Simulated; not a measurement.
BaF2 (Frankdicksonite):

```
Ba F
1.0
     0.00000    3.10005    3.10005
     3.10005    0.00000    3.10005
     3.10005    3.10005    0.00000
Ba F
1 2
Cartesian
  0.0000 0.0000 0.0000
  4.6501 4.6501 4.6501
  1.5500 1.5500 1.5500
```

* Program: an electronic-structure code
* Task: relaxation of cell and atoms
* Functional: RPBE
* Dispersion: D3(BJ)
* Potentials or basis: built-in PAW
* Cutoff: 420 eV (not typed: the program's choice for these potentials)
* k mesh: 8 × 8 × 8
* Occupations: fermi-dirac, width 0.05 eV
* Spin: no spin polarisation

At the start: volume 19.86 Å³/atom.

Question: Where does the relaxation end?

Answer: It ends after 8 steps and the volume is 17.90 Å³/atom (-9.9 %); space group Fm-3m (No. 225, to 0.05 Å).

The path:
| step | energy change (eV) | largest force (eV/Å) | volume (Å³) |
| --- | --- | --- | --- |
| 1 | 0.0000 | 0.0000 | 59.58 |
| 2 | -0.1024 | 0.0000 | 51.29 |
| 3 | -0.1270 | 0.0000 | 54.39 |
| 4 | -0.1290 | 0.0000 | 53.95 |
| 5 | -0.1291 | 0.0000 | 53.91 |
| 6 | -0.1231 | 0.0000 | 53.91 |
| 7 | -0.1238 | 0.0000 | 53.69 |
| 8 | -0.1233 | 0.0000 | 53.69 |

Final structure:
```
Ba F
1.0
     0.00000    2.99417    2.99417
     2.99417    0.00000    2.99417
     2.99417    2.99417    0.00000
Ba F
1 2
Direct
  0.00000 0.00000 0.00000
  0.75000 0.75000 0.75000
  0.25000 0.25000 0.25000
```

Caveat: the plane-wave basis is chosen anew once the cell has moved, so the energies of steps on either side of that aren't comparable; the pressure holds a Pulay correction of +0.4 GPa for the finite cutoff; the PAW data sets come from PBE, with cores solved anew for the run's functional, which leaves a small shift of forces and pressure.

Run time: the RPBE+D3(BJ) cell relaxation behind this (3 atoms in its input) took 6.8 s on 2 threads of Arm Neoverse V1, with a peak memory of 0.33 GiB. The command was `dft run input.yaml --threads 2 --pin off --max-ram 5632MiB --backend cpu --events-out ev --progress --plain --runs-dir out`. The host was shared with other jobs. The program was a development build.
